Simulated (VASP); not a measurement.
HgTe:

```xyz
2
Lattice="-3.0456 3.0456 1.5594 3.0456 -3.0456 1.5594 3.0456 3.0456 -1.5594" Properties=species:S:1:pos:R:3 pbc="T T T"
Hg    0.0000    3.0456    0.7797
Te    0.0000    0.0000    0.0000
```

Measurements of this composition are mostly on another form, of space group No. 216.

| Quantity | Value |
| --- | --- |
| Program | VASP 6.6.1 |
| Task | single point |
| Functional | PBEsol |
| Potentials or basis | VASP PAW PBE potentials, release 64 (Hg, Te) |
| Cutoff | 520 eV |
| k mesh | 10 × 10 × 10 |
| Occupations | fermi-dirac, width 0.05 eV |
| Spin | no spin polarisation |

On this cell: pressure -3.2 GPa; largest force under 0.003 eV/Å; band gap on the k mesh none (metal or under the smearing width).

The same run follows on a disturbed copy (atoms moved at random, drawn with an rms of 0.05 Å):

```
CELL_PARAMETERS angstrom
-3.04560 3.04560 1.55941
3.04560 -3.04560 1.55941
3.04560 3.04560 -1.55941
ATOMIC_POSITIONS crystal
Hg 0.75864 0.25433 0.50430
Te 0.99505 0.99696 0.99825
```

Task: What changes?

Result: The energy (extrapolated to zero smearing) moves by +0.4 meV/atom; pressure -3.2 GPa; largest force 0.040 eV/Å; band gap on the k mesh none (metal or under the smearing width).

Forces in eV/Å, atoms in the order of the input:
```
Hg   0.001 -0.040 -0.003
Te  -0.001  0.040  0.003
```

Stress tensor (GPa, compression positive):
```
-4.68  0.00  0.00
 0.00 -4.56 -0.01
 0.00 -0.01 -0.35
```

Caveats: the PAW data sets were made with another functional, which shifts forces and pressure a little.

Time and hardware: of two timed runs behind this (PBEsol single point; inputs of 2 atoms), the shorter needed 36 s of wall time and the longer 2.5 min, on one MPI rank of Intel Xeon 6975P-C (Granite Rapids). Launch command: `mpirun -np 1 vasp_std > vasp.out`. The hosts were shared with other jobs, which can slow a run.
